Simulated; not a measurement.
## ScCu: how the k-point mesh moves the results

Theory: DFT PBE, scalar-relativistic, plane waves, PAW.

```
Sc Cu
1.0
     3.25600    0.00000    0.00000
     0.00000    3.25600    0.00000
     0.00000    0.00000    3.25600
Sc Cu
1 1
Cartesian
  1.6280 1.6280 1.6280
  0.0000 0.0000 0.0000
```

```json
{
 "plane-wave cutoff": "420 eV",
 "occupation rule": "Gaussian smearing, 0.1 eV",
 "spin treatment": "unpolarised"
}
```

The atoms are held and the k-point mesh is swept. Energies are extrapolated to zero smearing and count from the reference run, 22×22×22. The cell isn't necessarily relaxed at this level. The meshes are Γ-centred. Pressure is positive in compression.

Q: Tried: 1×1×1, 2×2×2, 4×4×4, 6×6×6, 8×8×8, 10×10×10, 12×12×12, 14×14×14, 16×16×16, 18×18×18, 22×22×22. From which k-point mesh on does the energy per atom stay within 100, 10 and 1 meV of the reference?

A: 4×4×4 for 100 meV, 6×6×6 for 10 meV, 18×18×18 for 1 meV. The reference itself isn't shown to be converged.

| mesh | ΔE (meV/atom) | P (GPa) | irreducible points |
| --- | --- | --- | --- |
| 1×1×1 | -1594 | -12.76 | 1 |
| 2×2×2 | 124 | 0.73 | 4 |
| 4×4×4 | 37.2 | 0.33 | 10 |
| 6×6×6 | 6.54 | 0.37 | 20 |
| 8×8×8 | -1.80 | 0.16 | 35 |
| 10×10×10 | 1.79 | 0.32 | 56 |
| 12×12×12 | -3.12 | 0.14 | 84 |
| 14×14×14 | -0.29 | 0.22 | 120 |
| 16×16×16 | -1.06 | 0.19 | 165 |
| 18×18×18 | -0.18 | 0.19 | 220 |
| 22×22×22 | 0.00 | 0.20 | 364 |

1 further run of this set didn't finish or converge.

Run times: 11 timed runs behind this (PBE single point; inputs of 2 atoms) took 0.32 to 4.3 s of wall time each (median 0.81 s), on 2 threads (processor not recorded). The program was a development build.
